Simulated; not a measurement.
# Structures of ZnCdS$_{2}$: which is lowest?

Plane-wave DFT with scalar-relativistic PAW potentials, cutoff 420 eV, Γ-centred meshes chosen by cell and gap, Gaussian smearing with energies taken to zero width. Every cell was relaxed (cell and atoms) in a run of its own, within the symmetry of its start. Functional: PBE.

Relaxed structures (starts from databases or built by putting these elements on another compound's sites):
A. P-4m2, 4 atoms in the computed cell, a = 4.000 Å, c = 5.734 Å; sites (symmetry × multiplicity) Cd -4m2 × 1, Zn -4m2 × 1, S 2mm. × 2; start: built
B. I-42d, 8 atoms in the computed cell, a = 5.707 Å, c = 11.243 Å; sites (symmetry × multiplicity) Cd -4.. × 4, Zn -4.. × 4, S .2. × 8; start: built
C. P3m1, 4 atoms in the computed cell, a = 4.006 Å, c = 6.624 Å; sites (symmetry × multiplicity) Zn 3m. × 1, Cd 3m. × 1, S 3m. × 1 + 3m. × 1; start: database

Task: Rank them by energy. Could pressure change the order?

Result:
```csv
structure,group,E − E(lowest) (meV/atom),V (Å³/atom),gap on mesh (eV)
B,I-42d,0.0,22.89,1.42
A,P-4m2,9.8,22.94,1.37
C,P3m1,25.2,23.02,1.32
```

B is lowest, 10 meV/atom under A. The two lowest differ in volume by under 3 %, too little for a first-order estimate of what pressure does to that pair (other pairs aren't weighed here); with rigid cells even 3 % in favour of the higher one would need about 2 GPa. Other structures may lie lower than all of these, and vibrations aren't counted.

Timing: 3 timed runs behind this (PBE cell relaxation; inputs of 4 to 8 atoms) needed 20 to 70 s of wall time each, on 1 to 2 threads of Arm Neoverse V1 or Intel Xeon 6975P-C (Granite Rapids). Launch command of the longest: `dft run input.yaml --threads 1 --pin off --max-ram 2560MiB --backend cpu --events-out ev --progress --plain --runs-dir out`. The hosts were shared with other jobs. The program was a development build.
